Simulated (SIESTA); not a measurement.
Crystal: LaBiO3.

```
Bi La O
1.0
     3.15026    1.81880    5.14134
    -3.15026    1.81880    5.14134
     0.00000   -3.63761    5.14134
Bi La O
2 2 6
Cartesian
  0.0000 0.0000 5.4200
  0.0000 0.0000 10.0040
  0.0000 0.0000 2.0579
  0.0000 0.0000 13.3661
  -2.4025 -0.2860 6.3642
  -1.4490 1.9376 9.0598
  -0.9536 -2.2236 9.0598
  0.9536 2.2236 6.3642
  1.4490 -1.9376 6.3642
  2.4025 0.2860 9.0598
```

The cell comes from a database or a generator and needn't be the stable form of this composition.

```yaml
Program: SIESTA 5.4.2
Task: single point
Functional: PBEsol
Potentials_or_basis: PseudoDojo 0.4 standard (PBEsol files)
Basis: DZP (energy shift 0.003 Ry; two zetas on semicore shells)
Grid_cutoff: 800 Ry
Energy_shift: 0.003 Ry
k_mesh: 5 × 5 × 5
Occupations: fermi-dirac, width 0.05 eV
Spin: no spin polarisation
```

On this cell: pressure 0.8 GPa; largest force 0.465 eV/Å; band gap on the k mesh 2.60 eV, indirect (least direct gap 2.69 eV).

The same run follows on a disturbed copy (atoms moved at random, drawn with an rms of 0.05 Å):

```
Bi La O
1.0
     3.15026    1.81880    5.14134
    -3.15026    1.81880    5.14134
     0.00000   -3.63761    5.14134
Bi La O
2 2 6
Direct
  0.35807 0.34950 0.35057
  0.65878 0.64840 0.64736
  0.13137 0.12515 0.13630
  0.86544 0.86275 0.86394
  0.00468 0.77317 0.45781
  0.52860 0.00197 0.23702
  0.23249 0.52255 0.00326
  0.76754 0.46767 0.99935
  0.46533 0.01624 0.77032
  0.99438 0.23523 0.53779
```

Problem. What changes?

Solution. The energy moves by +16.2 meV/atom; pressure 1.7 GPa; largest force 1.482 eV/Å; band gap on the k mesh 2.64 eV, indirect (least direct gap 2.72 eV).

Forces on the atoms (eV/Å):
```
Bi  -0.203 -0.077  0.062
Bi  -0.353 -0.155 -1.431
La  -0.441  0.651  0.536
La  -0.069 -0.144  1.104
O    0.317 -0.652 -0.073
O    0.573  0.000 -0.164
O   -0.248  0.373  0.166
O    0.051 -0.282  0.153
O    0.493  0.311 -0.479
O   -0.119 -0.025  0.127
```

Stress tensor (GPa, compression positive):
```
 0.50 -0.66  0.03
-0.66  2.20  0.30
 0.03  0.30  2.32
```

Caveats: spin-orbit coupling is left out, which as a rule narrows the gap of such compounds by several tenths of an eV; an odd mesh through Γ misses points on the zone boundary, where band edges often lie; the basis of atomic orbitals isn't converged, which shifts pressures, moduli and gaps.

Cost: two timed runs behind this (PBEsol single point; inputs of 10 atoms) took 3.3 min of wall time each, on one thread of Arm Neoverse V1. Launch command of the longer: `siesta LaBiO3.fdf > LaBiO3.out 2>&1`. The hosts were shared with other jobs, which can slow a run.
